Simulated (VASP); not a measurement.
A run of VASP 6.6.1:

The input INCAR:

```
  PREC = Accurate
  ENCUT = 520
  EDIFF = 1E-6
  ISMEAR = 0
  SIGMA = 0.02
  LREAL = F
  LASPH = T
  NELM = 80
  ALGO = Normal
  ISIF = 2
  LWAVE = F
  LCHARG = F
  GGA = PE
  NBANDS = 12
```

File KPOINTS:

```
regular mesh
0
Gamma
  8 8 8
```

POSCAR

```
RbH
1.0
    0.0000000000      3.0221879147      3.0221879147
    3.0221879147      0.0000000000      3.0221879147
    3.0221879147      3.0221879147      0.0000000000
Rb H
1 1
Direct
    0.0000000000      0.0000000000      0.0000000000
    0.5000000000      0.5000000000      0.5000000000
```

Potentials or basis: VASP PAW PBE potentials, release 64 (Rb_sv, H).

Run with:

```bash
$ cat potpaw_PBE.64/Rb_sv/POTCAR potpaw_PBE.64/H/POTCAR > POTCAR
$ mpirun -np 1 vasp_std > vasp.out
```

Hardware: 1 thread of Intel(R) Xeon(R) 6975P-C (Granite Rapids) (shared host).

Q: How long does it take, and how much memory?

A: Run time: 6.8 s on 1 thread of Intel(R) Xeon(R) 6975P-C (Granite Rapids), with other jobs on the host, peak memory 0.17 GiB. Counts: scf iterations 13, k points 29.
